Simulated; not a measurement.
Set up this calculation, as the native input.

| Item | Value |
| --- | --- |
| Task | single point |
| Functional | PBE |
| Potentials or basis | built-in PAW |
| Cutoff | 420 eV (not typed: the program's choice for these potentials) |
| k mesh | 7 × 7 × 5 |
| Occupations | fermi-dirac, width 0.05 eV |
| Spin | no spin polarisation |

Crystal: Cu2Sb (Cuprostibite).

```
CELL_PARAMETERS angstrom
4.00060 0.00000 0.00000
0.00000 4.00060 0.00000
0.00000 0.00000 6.10430
ATOMIC_POSITIONS crystal
Sb 0.00688 0.49005 0.30092
Sb 0.50176 0.99500 0.69808
Cu 0.99501 0.49818 0.73153
Cu 0.49034 0.00143 0.26748
Cu 0.48684 0.50582 0.00292
Cu 0.99721 0.01330 0.99623
```

The cell isn't the ideal one: atoms moved at random, drawn with an rms of 0.05 Å.

The input as run:

input.yaml

```yaml
crystal:
  lattice:
    - [4.0006, 0.0, 0.0]
    - [0.0, 4.0006, 0.0]
    - [0.0, 0.0, 6.1043]
  atoms:
    - { symbol: Sb, position: [0.006878, 0.490047, 0.300924] }
    - { symbol: Sb, position: [0.501758, -0.005, 0.698077] }
    - { symbol: Cu, position: [-0.004993, 0.49818, 0.731531] }
    - { symbol: Cu, position: [0.490343, 0.001431, 0.267483] }
    - { symbol: Cu, position: [0.486838, 0.505825, 0.002923] }
    - { symbol: Cu, position: [-0.002793, 0.013303, -0.003768] }
hamiltonian:
  xc: pbe
  pseudopotentials: { kind: paw }
kpoints:
  mp_grid: { grid: [7, 7, 5] }
scf:
  occupations: { method: fermi_dirac, width: 0.05 }
output:
  forces: true
  stress: true
  eigenvalues: true
  write_density: true
  write_potential: true
  elf: true
  volumetric_format: npy
```

Potentials or basis: built-in PAW.

Run with:

```console
$ dft run input.yaml --threads 2 --pin off --max-ram 5120MiB --backend cpu --events-out ev --progress --plain --runs-dir out
```

It gave:

| Quantity | Value |
| --- | --- |
| Pressure | 2.5 GPa |
| Largest force | 0.437 eV/Å |
| Band gap on the k mesh | none (metal or under the smearing width) |

Wall time 40 s on 2 threads of Intel(R) Xeon(R) CPU @ 2.80GHz (Skylake/Cascade Lake) (shared host), peak memory 0.82 GiB.
